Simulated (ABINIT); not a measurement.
The system is TiAs.

```
CELL_PARAMETERS angstrom
3.68019 0.00000 0.00000
-1.84009 3.18714 0.00000
0.00000 0.00000 6.02367
ATOMIC_POSITIONS crystal
As 0.33333 0.66667 0.25000
As 0.66667 0.33333 0.75000
Ti 0.00000 0.00000 0.00000
Ti 0.00000 0.00000 0.50000
```

The cell is a database's computed one.

- Program: ABINIT 10.8.3 (patched build)
- Task: relaxation of cell and atoms
- Functional: PBEsol
- Potentials or basis: JTH PAW PBE v2.0
- Cutoff: 408 eV
- k mesh: 8 × 8 × 5
- Occupations: fermi-dirac, width 0.05 eV
- Spin: no spin polarisation

At the start: pressure -3.2 GPa; volume 17.66 Å³/atom.

Task: Where does the relaxation end?

Result: Over 5 steps the energy falls by 8.2 meV/atom and the volume is 17.11 Å³/atom (-3.1 %); space group P6_3/mmc (No. 194, to 0.05 Å).

Step by step:
| step | energy change (eV) | largest force (eV/Å) | pressure (GPa) | volume (Å³) |
| --- | --- | --- | --- | --- |
| 1 | 0.0000 | 0.0000 | -3.22 | 70.65 |
| 2 | -0.0125 | 0.0000 | -2.09 | 69.96 |
| 3 | -0.0261 | 0.0000 | 0.31 | 68.54 |
| 4 | -0.0289 | 0.0000 | 0.46 | 68.40 |
| 5 | -0.0328 | 0.0000 | 0.03 | 68.45 |

Final structure:
```yaml
crystal:
  lattice:
    - [3.59498, 0.00000, 0.00000]
    - [-1.79749, 3.11334, 0.00000]
    - [0.00000, 0.00000, 6.11533]
  atoms:
    - { symbol: As, position: [0.33333, 0.66667, 0.25000] }
    - { symbol: As, position: [0.66667, 0.33333, 0.75000] }
    - { symbol: Ti, position: [0.00000, 0.00000, 0.00000] }
    - { symbol: Ti, position: [0.00000, 0.00000, 0.50000] }
```

Caveat: the PAW data sets were made with another functional, which shifts forces and pressure a little.

The PBEsol cell relaxation behind this (4 atoms in its input) took 5 min on one thread of Intel Xeon 6975P-C (Granite Rapids). Command: `abinit run.abi > log 2>&1`. The host was shared with other jobs.
